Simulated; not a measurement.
Input and command of a calculation (plane waves; scalar-relativistic PAW potentials unless the input names others):

```yaml
crystal:
  lattice:
    - [-1.9127180453, 1.9127180453, 4.961798798]
    - [1.9127180453, -1.9127180453, 4.961798798]
    - [1.9127180453, 1.9127180453, -4.961798798]
  atoms:
    - { symbol: Ca, position: [0.0, 0.0, 0.0] }
    - { symbol: Fe, position: [0.75, 0.25, 0.5] }
    - { symbol: Fe, position: [0.25, 0.75, 0.5] }
    - { symbol: P, position: [0.3593110477, 0.3593110477, 0.0] }
    - { symbol: P, position: [0.6406889523, 0.6406889523, 0.0] }
basis:
  ecutwfc: 420
kpoints:
  mp_grid: { grid: [1, 1, 1] }
hamiltonian:
  xc: pbe
scf:
  occupations: { method: gaussian, width: 0.1 }
  max_iter: 60
output:
  forces: true
  eigenvalues: true
  stress: true
```

```bash
dft run input.yaml --threads 1 --pin off --max-ram 2560MiB --backend cpu --events-out ev --progress --plain --runs-dir out
```

Abridged log:
```
Pseudopotentials: kind: paw
Pseudopotential: Ca, paw, valence charge 10, recommended cutoff 420 eV (normal)
Pseudopotential: Fe, paw, valence charge 16, recommended cutoff 420 eV (normal)
Pseudopotential: P, paw, valence charge 5, recommended cutoff 420 eV (normal)
Functional definition: PBE
Crystal: 5 atoms, lattice volume = 72.611 Å³
Basis set: ecut = 420 eV, 1421 PW (Γ), FFT grids on a1+a3, a2+a3, a3, exchange–correlation on 54×54×80 points (8 copies of the dense FFT grid, shifted against one another)
Bands: 32, of which v1, the nominal top of the filled ones, is band 26 counted from 1 (25 counted from 0)
Symmetry: 16 space group operations
Space group: I4/mmm (ITA 139), of the structure as read, at distance tolerance 4.2e-5 Å
k-points: 1
Initial density: superposition of atomic densities (neutral atoms: chi_scale 0, normalization atom), corrected by the library's trained network
Initial wavefunctions: pseudopotential atomic-orbital guess
Functional: x = pbe(κ = 0.804, μ = 0.21951497), c = pbe(β = 0.06672455)
SCF iter   1: F=—  HF=-12288.837732 eV  |F-HF|=—  |Δ(HF+E_count)|=         —  Δρ=5.75e-2  dr2=1.65e0  ethr=1.77e-3  ⟨swp⟩=7.0  Hψ=137  notcnv=0
SCF iter   2: F=—  HF=-12288.575781 eV  |F-HF|=—  |Δ(HF+E_count)|=   2.62e-1  Δρ=2.44e-2  dr2=2.89e-1  ethr=1.77e-3  ⟨swp⟩=2.0  Hψ=49  notcnv=0  defer=1
SCF iter   3: F=—  HF=-12288.494723 eV  |F-HF|=—  |Δ(HF+E_count)|=   8.11e-2  Δρ=8.41e-3  dr2=6.56e-2  ethr=5.56e-4  ⟨swp⟩=3.0  Hψ=56  notcnv=0  defer=1
SCF iter   4: F=—  HF=-12288.488262 eV  |F-HF|=—  |Δ(HF+E_count)|=   6.46e-3  Δρ=2.43e-3  dr2=4.46e-3  ethr=1.26e-4  ⟨swp⟩=2.0  Hψ=44  notcnv=0  defer=1
SCF iter   5: F=—  HF=-12288.490108 eV  |F-HF|=—  |Δ(HF+E_count)|=   1.85e-3  Δρ=5.75e-4  dr2=4.01e-4  ethr=8.57e-6  ⟨swp⟩=2.0  Hψ=49  notcnv=0
automatic band count: iteration 5 solves 31 bands in place of 32: the levels show a gap, and the empty bands left out lie too high to hold charge; the band table lists the bands solved (type scf.n_extra_bands for more)
SCF iter   6: F=—  HF=-12288.490339 eV  |F-HF|=—  |Δ(HF+E_count)|=   2.31e-4  Δρ=2.70e-4  dr2=4.71e-5  ethr=7.71e-7  ⟨swp⟩=2.0  Hψ=46  notcnv=0
SCF iter   7: F=—  HF=-12288.490315 eV  |F-HF|=—  |Δ(HF+E_count)|=   2.41e-5  Δρ=3.62e-5  dr2=1.01e-6  ethr=9.06e-8  ⟨swp⟩=2.0  Hψ=48  notcnv=0
SCF iter   8: F=—  HF=-12288.490316 eV  |F-HF|=—  |Δ(HF+E_count)|=   5.85e-7  Δρ=2.09e-5  dr2=2.88e-7  ethr=1.92e-10  ⟨swp⟩=7.0  Hψ=161  notcnv=0
SCF iter   9: F=-12288.490316 eV  HF=-12288.490316 eV  |F-HF|=1.25e-8  |Δ(HF+E_count)|=   5.65e-8  Δρ=5.73e-6  dr2=2.49e-8  ethr=1.92e-10  ⟨swp⟩=5.0  Hψ=129  notcnv=0
SCF 1 converged in 9 iterations: F = -12288.490316 eV  dr2 = 2.49e-8
SCF converged after 9 iterations
Free energy (F): -12288.490316 eV
Harris-Foulkes:  -12288.490316 eV  (|F-HF|=1.25e-8)
Internal energy: -12288.489991 eV  (E = F + TS)
E sigma→0 (E₀):  -12288.490154 eV
Entropy (-TS):   -0.000325 eV (-0.065 meV/atom)
Fermi energy:    13.935037 eV
--- Forces (eV/Å), atoms counted from 1 ---
  atom   1  Ca     0.00000000     0.00000000     0.00000000
  atom   2  Fe     0.00000000     0.00000000     0.00000000
  atom   3  Fe     0.00000000     0.00000000     0.00000000
  atom   4  P      0.00000000     0.00000000    -0.55106177
  atom   5  P      0.00000000     0.00000000     0.55106177
--- Stress (GPa, compression-positive) ---
       14.531000       0.000000       0.000000
        0.000000      14.531000       0.000000
        0.000000       0.000000       2.368998
  P = ⅓ Tr σ = 10.4770 GPa (104.770 kbar)
```

What is wrong with this input?

The fault is one k-point for a small cell (kpoints.mp_grid.grid: [14, 14, 14] → [1, 1, 1], the first being the value of the sound run). Setting it back cures it. The run converged all the same, with an energy at zero smearing 1.0 eV/atom above the reference's, pressure 10.48 GPa, largest force 0.551 eV/Å, gap on the mesh 0.50 eV, so convergence alone doesn't show that an input is right. A reference run on usual settings, whose relaxation ended at this geometry, converged, and the end of its own relaxation has pressure 0.04 GPa, largest force 0.002 eV/Å, no gap on the mesh.

The run took 0.83 s on 1 thread of Arm Neoverse V1 (shared host), peak memory 0.28 GiB.